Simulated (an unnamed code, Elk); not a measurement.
## Along the shortest EuZn bond

```
CELL_PARAMETERS angstrom
3.74120 0.00000 0.00000
0.00000 3.74120 0.00000
0.00000 0.00000 3.74120
ATOMIC_POSITIONS crystal
Eu 0.00000 0.00000 0.00000
Zn 0.50000 0.50000 0.50000
```

Atom numbers follow the list: Eu1, Zn2.

Structure from Materials Project entry mp-1261 (possibly hypothetical), not relaxed further.

Where the f shell is localised, expect the real compound to differ from this run without U.

Runs of this kind can end on a higher state of the open shell or of the magnetic order, so this needn't be the ground state of the method.

Spin–orbit coupling is left out, though it moves levels of the heavy atoms by tenths of an eV or more.

Computed with Elk 11.2.3 with local patches, DFT, PBE, all-electron APW+lo, Dirac cores, scalar-relativistic bands.

The runs use a Γ-centred 8×8×8 k mesh, Fermi–Dirac smearing of 0.0272 eV, R·Kmax = 8 on the mean sphere radius, lmax = 10, spin-polarised from start moments Eu1 up, ending with a cell moment of 7.17 μB; the unnamed code's LAPW agrees with Elk's plain run of this crystal in finding no gap and within 0.2 μB a magnetic atom in the moment (where the two part, Elk's levels and gaps are left out).

The line runs from the nucleus of Eu1 to its nearest neighbour, Zn2 or a periodic image of it, 3.240 Å away.

Sphere radii: Eu 2.80, Zn 2.40 bohr.

The ELF can kink where the line crosses a sphere's surface.

Rows next to the minimum are withheld:

```csv
x (Å),density (e/Å³),ELF,spin density (μB/Å³)
0.110,1200,0.74,12
0.220,128,0.35,17.9
0.329,59.6,0.72,10.1
0.439,18.4,0.44,4.63
0.549,7.21,0.31,2.13
0.659,3.92,0.44,1.02
0.769,2.35,0.59,0.513
0.879,1.4,0.62,0.267
0.988,0.818,0.55,0.145
1.098,0.482,0.41,0.0818
1.208,0.295,0.25,0.0488
2.087,0.213,0.26,0.00494
2.197,0.288,0.21,0.00366
2.306,0.427,0.18,0.00231
2.416,0.716,0.19,0.000914
2.526,1.4,0.26,-0.000485
2.636,3.18,0.42,-0.00181
2.746,8.17,0.63,-0.00329
2.856,21.5,0.76,-0.0065
2.965,48,0.66,-0.015
3.075,115,0.24,-0.0254
```

Question: Where is the density lowest on the line, and how low?

Answer: 0.12 e/Å³, about 1.65 Å from Eu1, where the ELF is 0.15.

Wall-clock, with 2 atoms in the input: unnamed code, 38 s, on one thread (processor not recorded). The unnamed code was a development build.
